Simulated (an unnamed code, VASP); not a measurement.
This is a calculation of Si2Ru for the unnamed code.

input.yaml

```yaml
crystal:
  lattice:
    - [0.0, 2.8786837351, 2.8786837351]
    - [2.8786837351, 0.0, 2.8786837351]
    - [2.8786837351, 2.8786837351, 0.0]
  atoms:
    - { symbol: Ru, position: [0.0, 0.0, 0.0] }
    - { symbol: Si, position: [0.75, 0.75, 0.75] }
    - { symbol: Si, position: [0.25, 0.25, 0.25] }
hamiltonian:
  xc: pbe
  pseudopotentials: { kind: paw }
kpoints:
  mp_grid: { grid: [8, 8, 8] }
scf:
  occupations: { method: fermi_dirac, width: 0.05 }
output:
  forces: true
  stress: true
  eigenvalues: true
```

Potentials or basis: unnamed-code PAW.

The run is started by

```sh
$ dft run input.yaml --threads 2 --pin off --max-ram 5120MiB --backend cpu --events-out ev --progress --plain --runs-dir out
```

Translate it to VASP 6.6.1. Potentials there: VASP PAW PBE potentials, release 64 (Ru_pv, Si).

As run (the cutoff follows the program's own potentials):

INCAR

```
SYSTEM = Si2Ru
PREC = Accurate
ENCUT = 520
EDIFF = 1E-7
ISMEAR = -1
SIGMA = 0.05
LREAL = .False.
LASPH = .True.
NELM = 100
ALGO = Normal
ISIF = 2
LWAVE = .False.
LCHARG = .False.
GGA = PE
NBANDS = 18
```

The input KPOINTS:

```
regular mesh
0
Gamma
  8 8 8
  0 0 0
```

File POSCAR:

```
Si2Ru
1.0
    0.0000000000      2.8786837351      2.8786837351
    2.8786837351      0.0000000000      2.8786837351
    2.8786837351      2.8786837351      0.0000000000
Ru Si
1 2
Direct
    0.0000000000      0.0000000000      0.0000000000
    0.7500000000      0.7500000000      0.7500000000
    0.2500000000      0.2500000000      0.2500000000
```

Potentials or basis: VASP PAW PBE potentials, release 64 (Ru_pv, Si).

The run is started by

```sh
$ cat potpaw_PBE.64/Ru_pv/POTCAR potpaw_PBE.64/Si/POTCAR > POTCAR
$ mpirun -np 1 vasp_std > vasp.out
```

Both were run:

|  | VASP | unnamed code | unnamed code less VASP |
| --- | --- | --- | --- |
| gap on the k mesh at the Fermi level (eV) | none | none | - |
| pressure (GPa) | -6.2 | -6.2 | +0.02 |

A gap of «none» marks a metal or a gap that the smearing closes. The functional is the same, so the differences come from potentials, cutoffs and numerics. The two sets of potentials don't hold the same shells in valence.

Time and hardware:

|  | unnamed code | VASP |
| --- | --- | --- |
| wall time | 0.56 s | not given |
| run on | 2 threads | 1 core |
| processor | Intel Xeon 6975P-C (Granite Rapids) | Intel Xeon Platinum 8488C (Sapphire Rapids) |
| launch command | `dft run input.yaml --threads 2 --pin off --max-ram 5120MiB --backend cpu --events-out ev --progress --plain --runs-dir out` | `mpirun -np 1 vasp_std > vasp.out` |

Each time is that of a single run on a host shared with other jobs, which can slow it. A run may also have computed things that aren't shown. The unnamed code was a development build. These times show the scale of the cost.
